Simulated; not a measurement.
## Band topology of BiTeBr with spin–orbit coupling, calculated with an electronic-structure code

Space group P3m1 (No. 156), 3 atoms in the cell of the first input below: a = 4.310 Å, b = 4.310 Å, c = 6.808 Å, α = 90.00°, β = 90.00°, γ = 120.00°.

The structure comes from the Materials Project database of computed cells (whether it is a measured phase wasn't checked), taken without relaxation; such computed volumes mostly lie a few per cent over measured ones, and more in layered crystals (pressure 0.9 GPa with this functional, without spin–orbit coupling). Functional: PBE.

Input:

```yaml
crystal:
  lattice:
    - [4.3096245217, 0.0, 0.0]
    - [-2.1548122608, 3.7322443165, 0.0]
    - [0.0, 0.0, 6.8077722265]
  atoms:
    - { symbol: Bi, position: [0.0, 0.0, 0.00614795] }
    - { symbol: Br, position: [0.6666666667, 0.3333333333, 0.73292006] }
    - { symbol: Te, position: [0.3333333333, 0.6666666667, 0.26093199] }
basis:
  ecutwfc: 420
  ecutrho_ratio: 4
kpoints:
  mp_grid: { grid: [6, 6, 4] }
hamiltonian:
  xc: pbe
scf:
  occupations: { method: gaussian, width: 0.05 }
output:
  forces: true
  stress: true
  eigenvalues: true
  populations: true
  topological_invariants: true
magnetization:
  noncollinear: true
  spin_orbit: true
```

```bash
dft run input.yaml --threads 4 --pin off --max-ram 9216MiB --backend cpu --events-out ev --progress --plain --runs-dir out
```

Time: 91 s on 4 threads of Arm Neoverse V1, with other jobs on the host, peak memory 1.2 GiB.

Without spin–orbit coupling the gap on a 10×10×6 mesh is 1.28 eV. With it, in a separate run (self-consistent on 8×8×4, bands on 12×12×6), a gap of 0.53 eV parts the filled from the empty bands, against 0.58 eV on its self-consistent mesh (a gap on a mesh is an upper bound, as the edges may lie between its points, so gaps on unlike meshes don't measure the coupling's effect alone). The indices are those of the lowest 38 bands, and their direct separation from the next band is open. They come from Wilson loops on the time-reversal planes.

Question: The cell is scaled in volume by 0.96 and 1.05 with the atoms carried along. Do the indices change?

Answer: No.

```
volume ratio  pressure with spin–orbit coupling (GPa)  smallest direct separation sampled (eV)            at k  separation       Z2
        0.96                                      3.1                                    0.473  0.02 0.96 0.56        open  (0;000)
        1.00                                      1.3                                    0.460  0.02 0.96 0.56        open  (0;000)
        1.05                                     -0.5                                    0.440  0.02 0.96 0.56        open  (0;000)
```

Caveats: Kohn–Sham gaps are too small; Z2 indices don't see topology that rests on crystal symmetry, and an even number of inversions cancels; atoms feel forces of up to 0.17 eV/Å at volume ratio 1.05; atoms feel forces of up to 0.20 eV/Å at volume ratio 1.00; atoms feel forces of up to 0.55 eV/Å at volume ratio 0.96.

BiTeBr stays a trivial insulator in the strong and weak Z2 sense at all three volumes. The direct separation shrinks steadily on expansion, from 0.473 to 0.440 eV, so compression within this range moves the crystal away from a band inversion. The edge states are mainly Bi 6p above the gap and Te and Br p below. Spin–orbit coupling in the heavy Bi 6p shell pulls the conduction edge down and probably accounts for most of the gap reduction, but not enough to invert the bands. The smallest separation lies slightly off the A point, as expected of Rashba-split bands in a polar crystal.

The widening under compression probably reflects stronger bonding–antibonding splitting as the Bi–Te and Bi–Br bonds shorten. Real hydrostatic pressure would first close the soft gap between layers, broadening the bands along the stacking axis and tending to narrow the gap, as is known for the sister compound BiTeI. The uniform scaling therefore doesn't rule out a pressure-driven topological transition.
